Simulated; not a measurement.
Crystal: Ba2NF.

```
Ba F N
1.0
     4.10820    0.00000    0.00000
     0.00000    4.10820    0.00000
     0.00000    0.00000    5.59876
Ba F N
2 1 1
Direct
  0.50000 0.50000 0.50000
  0.00000 0.00000 0.00000
  0.50000 0.50000 0.00000
  0.00000 0.00000 0.50000
```

The cell comes from a database or a generator and needn't be the stable form of this composition.

Below is the output of the program for this cell. Logs are shortened: lines on timing, memory, paths and dates and some standing lists are left out, and cuts for length are marked.

```text
Warning: output.stress: scf.convergence.dr2_threshold = 1e-7 eV (the SCF's general default) is looser than the 4e-10 eV advised for a printed stress (1e-10 eV for each atom of the cell: 4). What an SCF threshold leaves in a stress goes as its square root, and in the free energy as the threshold itself, and one threshold admits the most on a small cell: of the crystals measured, under no hybrid functional and no lock of the moments, on runs that ended without the residual-converged pass, on stresses that held no estimate of that error, the worst erred by over 100 MPa in a component at 1e-7 eV an atom and by under 5 at 1e-10. Set scf.convergence.dr2_threshold to 4e-10 eV or tighter. The threshold is an SCF's pass mark: one that does not reach it within its budget of iterations ends unconverged, or closes short of it on a stop that the run arms, and scf.convergence.dr2_threshold's page says what that costs each kind of run
Warning: output.stress: scf.exx.energy_threshold = 1e-6 eV is looser than the 4e-8 eV advised for a stress under a hybrid functional (1e-8 eV for each atom of the cell: 4). Every SCF of the exchange loop can meet its threshold on dr2 while the loop round them stops early: no threshold on dr2 bounds what that leaves in the stress. Set scf.exx.energy_threshold to 4e-8 eV or tighter. The threshold is the loop's pass mark: a loop that does not reach it within its budget of cycles ends unconverged, and scf.exx.energy_threshold's page has the law
GPUs: using 1 of 1 available (devices: 1).
Engine: dft, x86_64-unknown-linux-gnu
Pseudopotentials: kind: paw
Pseudopotential: Ba, paw, valence charge 10, recommended cutoff 420 eV (normal), Ba.paw
Pseudopotential: F, paw, valence charge 7, recommended cutoff 420 eV (normal), F.paw
Pseudopotential: N, paw, valence charge 5, recommended cutoff 420 eV (normal), N.paw
Functional definition: unnamed
  parameter a_1 = 0.25
  parameter omega_1 = 0.2/angstrom
  exchange = pbe_x + (-a_1)*pbe_x_sr(omega_1) + a_1*exact_x_sr(omega_1)
  correlation = pbe_c
device memory: the entry about to start is reckoned to put 0.6 GiB on a device that reports 61.5 GiB free (of which the cap on the GPU budget leaves the run 18.0 GiB)
GPU FFT provider: cuFFT
GPU libraries: cuBLAS 13.8.2, cuFFT 12.4.0, cuSOLVER 12.3.4
Crystal: 4 atoms, lattice volume = 94.492 Å³
Basis set: ecut = 420 eV, 1835 PW (Γ), exchange–correlation on 60×60×80 points (8 copies of the dense FFT grid, shifted against one another)
Bands: 20, of which v1, the nominal top of the filled ones, is band 16 counted from 1 (15 counted from 0)
Symmetry: 16 space group operations
Space group: P4/mmm (ITA 123), of the structure as read, at distance tolerance 4.6e-5 Å
k-points: 12 of 48
Non-local potential: Ba, projectors of the file, l = 0: 3, l = 1: 2, l = 2: 2, l = 3: 2
Non-local potential: F, projectors of the file, l = 0: 2, l = 1: 2, l = 2: 1
Non-local potential: N, projectors of the file, l = 0: 2, l = 1: 2, l = 2: 1
[... 71 lines left out ...]
Frozen-core exchange: fock
Harris-Foulkes:  -13104.118612 eV  (|F-HF|=4.93e-9)
Internal energy: -13104.117436 eV  (E = F + TS)
E sigma→0 (E₀):  -13104.118024 eV
Entropy (-TS):   -0.001176 eV (-0.294 meV/atom)
Fermi energy:    9.422421 eV
--- Per-component energies (eV) ---
  E_band       = -132.963687
  E_kinetic    = 673.776606
  E_local      = -1311.356181  (includes V_loc(G=0)·N_el)
  E_nonlocal   = 229.916014
  E_hartree    = 467.223615
  E_xc         = -383.729205
  E_vxc        = -361.805195  (∫ρ·V_xc dr)
  E_exx        = -77.670370  (= α·E_x^exact, valence–valence)
  E_paw        = -10804.153341  (= ΣΔE_a)
  E_vpaw       = -142.604439  (= ΣTr[D̂ρ^β])
  E_aug_tail   = 0.002131  (compensation charges beyond the density's cutoff)
  E_ewald      = -1897.777938
  E_core_change = -0.348785  (= ΣΔE_core)
  E_smearing   = -0.001176  (= −TS)
  E_closure    = 0.000018  (closes the sum)
  Σ components = -13104.118612   (vs F -13104.118612, Δ=0.00e0)
--- Forces (eV/Å), atoms counted from 1 ---
  atom   1  Ba     0.00000000     0.00000000     0.00000000
  atom   2  Ba    -0.00000000    -0.00000000     0.00000000
  atom   3  F      0.00000000     0.00000000     0.00000000
  atom   4  N     -0.00000000     0.00000000     0.00000000
  max |Σ_I F_I| component: 8.89e-27 eV/Å
--- Stress (GPa, compression-positive) ---
       -1.078572       0.000000       0.000000
        0.000000      -1.078572       0.000000
        0.000000       0.000000      -3.117892
  P = ⅓ Tr σ = -1.7583 GPa (-17.583 kbar)
--- Band table (eV; the first three rows and the last of 12) ---
  k-point 0: bands = ["-21.6109", "-20.0242", "-18.8855", "-5.8562", "-5.7908", "-5.7908", "-4.4704", "-3.8163", "-3.8163", "-3.6763", "1.1606", "1.1606", "1.5304", "9.0990", "9.2139", "9.2139", "9.5591", "10.0878", "12.3614", "12.3614"]
  k-point 1: bands = ["-21.6002", "-19.9848", "-18.9591", "-5.9932", "-5.7664", "-5.7664", "-4.5321", "-3.8449", "-3.8449", "-2.8995", "0.9472", "1.1373", "1.1373", "7.6954", "8.9926", "8.9926", "9.8801", "10.8104", "11.8673", "13.4802"]
  k-point 2: bands = ["-21.5496", "-20.0200", "-18.9287", "-5.9146", "-5.6970", "-5.6867", "-4.9432", "-4.6070", "-3.7819", "-2.5924", "0.8874", "0.9292", "1.5204", "8.0176", "8.5172", "8.9116", "10.5108", "11.5889", "11.8295", "12.7951"]
  k-point 11: bands = ["-21.4344", "-19.9016", "-19.0445", "-6.3405", "-6.3405", "-5.8316", "-4.4296", "-4.3893", "-4.3893", "-2.9095", "0.9343", "1.2877", "1.2877", "7.8964", "8.6879", "8.6879", "11.2492", "11.2492", "12.2971", "13.8695"]
```

Problem. Write the input and the command behind it.

Solution. Single point with HSE06 form with a typed share of exact exchange, no spin polarisation. The files as run (others can give the same):

input
```
crystal:
  lattice:
    - [4.108196, 0.0, 0.0]
    - [0.0, 4.108196, 0.0]
    - [0.0, 0.0, 5.598757]
  atoms:
    - { symbol: Ba, position: [0.5, 0.5, 0.5] }
    - { symbol: Ba, position: [0.0, 0.0, 0.0] }
    - { symbol: F, position: [0.5, 0.5, 0.0] }
    - { symbol: "N", position: [0.0, 0.0, 0.5] }
hamiltonian:
  xc: { exchange: pbe, correlation: pbe, exx: { coeff: 0.25, omega: 0.2 } }
  pseudopotentials: { kind: paw }
kpoints:
  mp_grid: { grid: [4, 4, 3] }
scf:
  occupations: { method: fermi_dirac, width: 0.05 }
output:
  forces: true
  stress: true
  eigenvalues: true
```

Caveat: odd divisions of the mesh miss points on the zone boundary, where band edges often lie, so the gap on the mesh can be too wide; spin-orbit coupling is left out, which moves the levels of the heavy elements; the PAW data sets come from PBE, with cores solved anew for the run's functional, which leaves a small shift of forces and pressure; the thresholds are loose for stress.

A run of the calculation behind this (4 atoms in its input) took 54 s of wall time on 2 threads of Intel Xeon at 2.7 GHz. The command was `dft run input.yaml --threads 2 --pin off --max-ram 5632MiB --backend cpu --events-out ev --progress --plain --runs-dir out`. The host was shared, and the program was a development build.
